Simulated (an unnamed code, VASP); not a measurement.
Zr2HC in VASP and in the unnamed code

The input INCAR:

```
PREC = Accurate ; ENCUT = 520
EDIFF = 1E-7 ; ISMEAR = -1
SIGMA = 0.05 ; LREAL = F
LASPH = T ; NELM = 80
ALGO = Normal ; ISIF = 2
LWAVE = F ; LCHARG = F
GGA = PE ; NBANDS = 22
```

The input KPOINTS:

```
Automatic mesh
0
Gamma
  8 8 4
```

Contents of POSCAR:

```
Zr2HC
1.0
    3.3419114600      0.0000000000      0.0000000000
   -1.6709557300      2.8941802200      0.0000000000
    0.0000000000      0.0000000000      5.3011515008
Zr H C
2 1 1
Direct
    0.0000000000      0.0000000000      0.7657673500
    0.3333333333      0.6666666667      0.2347302200
    0.0000000000      0.0000000000      0.3876799400
    0.6666666667      0.3333333333      0.9958214900
```

Input for the unnamed code:

```yaml
crystal:
  lattice:
    - [3.34191146, 0.0, 0.0]
    - [-1.67095573, 2.89418022, 0.0]
    - [0.0, 0.0, 5.3011515008]
  atoms:
    - { symbol: Zr, position: [0.0, 0.0, 0.76576735] }
    - { symbol: Zr, position: [0.3333333333333333, 0.6666666666666666, 0.23473022] }
    - { symbol: H, position: [0.0, 0.0, 0.38767994] }
    - { symbol: C, position: [0.6666666666666666, 0.3333333333333333, 0.99582149] }
basis:
  ecutwfc: 520.0
kpoints:
  mp_grid:
    grid: [8, 8, 4]
hamiltonian:
  xc: pbe
scf:
  occupations:
    method: fermi_dirac
    width: 0.05
output:
  stress: true
```

The cell comes from a database or a generator and needn't be the stable form of this composition.

Alike in both runs: task single point; functional PBE; k mesh 8 × 8 × 4; occupations fermi-dirac, width 0.05 eV; no spin polarisation.

```csv
,VASP,unnamed code
version,VASP 6.6.1,unnamed code
potentials or method,"VASP PAW PBE potentials, release 64 (Zr_sv, H, C)","plane waves, PAW"
plane-wave cutoff (eV),520,520
valence electrons in the cell,29,29
```

```csv
,VASP,unnamed code,unnamed code less VASP
pressure (GPa),6.4,6.3,-0.14
largest component of the traceless stress (GPa),4.38,4.39,+0.011
```
